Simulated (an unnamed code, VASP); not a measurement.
# Cu3O2: VASP beside the unnamed code

```xyz
5
Lattice="-2.0230 2.0230 3.6736 2.0230 -2.0230 3.6736 2.0230 2.0230 -3.6736" Properties=species:S:1:pos:R:3 pbc="T T T"
Cu    0.0000    0.0000    0.0000
Cu    0.0000    2.0230    1.8368
Cu    2.0230    0.0000    1.8368
O     0.0000    2.0230    0.0000
O     2.0230    0.0000    0.0000
```

The cell comes from a database or a generator and needn't be the stable form of this composition.

Alike in both runs: functional PBEsol; k mesh 8 × 8 × 8; occupations fermi-dirac, width 0.05 eV; no spin polarisation.

|  | VASP | unnamed code |
| --- | --- | --- |
| version | VASP 6.6.1 | unnamed code |
| potentials or method | VASP PAW PBE potentials, release 64 (Cu, O) | unnamed-code PAW |
| plane-wave cutoff (eV) | 520 | 420 |
| valence electrons in the cell | 45 | 69 |
| task | single point | density of states |

VASP gave:

* gap on the k mesh at the Fermi level (eV): none
* pressure (GPa): -5.4
* largest component of the traceless stress (GPa): 2.11

Which values does the unnamed code return?

gap on the k mesh at the Fermi level (eV): none; pressure (GPa): -6.2; largest component of the traceless stress (GPa): 2.86.

A gap of «none» marks a metal or a gap that the smearing closes. With one functional, cell and mesh, what is left measures potentials, basis and numerics. The two sets of potentials don't hold the same shells in valence.

Caveats: an odd number of electrons without spin polarisation forces a metal; a magnetic or distorted state may lie lower; the run has no spin polarisation; semilocal functionals often make such compounds metallic where correlation or magnetic order opens a gap, which also shifts bond lengths; the PAW data sets were made with another functional, which shifts forces and pressure a little (VASP); the pressure holds a Pulay correction of +0.5 GPa for the finite cutoff (unnamed code); the PAW data sets come from PBE, with cores solved anew for the run's functional, which leaves a small shift of forces and pressure (unnamed code).

Run times:

|  | VASP | unnamed code |
| --- | --- | --- |
| wall time | not given | 13 s |
| run on | 1 core | 2 threads |
| processor | Intel Xeon Platinum 8259CL (Skylake/Cascade Lake) | Arm Neoverse V1 |
| launch command | `mpirun -np 1 vasp_std > vasp.out` | `dft run input.yaml --threads 2 --pin off --max-ram 5632MiB --backend cpu --events-out ev --progress --plain --runs-dir out` |

Each time is that of a single run on a host shared with other jobs, which can slow it. A time includes anything else that the run computed. The unnamed code was a development build.
